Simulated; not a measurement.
**LiBr: the effect of functional**

LiBr:

```
Br Li
1.0
     0.00000    2.80460    2.80460
     2.80460    0.00000    2.80460
     2.80460    2.80460    0.00000
Br Li
1 1
Direct
  0.50000 0.50000 0.50000
  0.00000 0.00000 0.00000
```

The cell isn't the ideal one: volume scaled by 1.06.

Alike in all runs:

| Item | Value |
| --- | --- |
| Program | unnamed code |
| Task | single point |
| Potentials or basis | built-in PAW |
| k mesh | 8 × 8 × 8 |
| Occupations | fermi-dirac, width 0.05 eV |
| Spin | no spin polarisation |

Problem. One run gave: gap on the mesh 5.55 eV; pressure -1.7 GPa. Which functional did it use?
A. r2SCAN
B. PBEsol
C. LDA

Solution. A.

```csv
functional,cutoff,gap on the mesh (eV),pressure (GPa)
LDA,420 eV (not typed: the program's choice for these potentials),4.40,-3.8
PBEsol,420 eV (not typed: the program's choice for these potentials),4.53,-2.5
r2SCAN,500 eV (not typed: the program's choice for these potentials),5.55,-1.7
```

Caveats: the PAW data sets come from PBE, with cores solved anew for the run's functional, which leaves a small shift of forces and pressure.

Runs at the PBE level aren't shown here.

Wall-clock times with 2 atoms in the input: PBEsol single point, 0.49 s; LDA single point, 0.93 s; r2SCAN single point, 1.7 s. They ran on 2 threads of Arm Neoverse V2. This isn't a like-for-like benchmark. The hosts were shared, and the program was a development build.
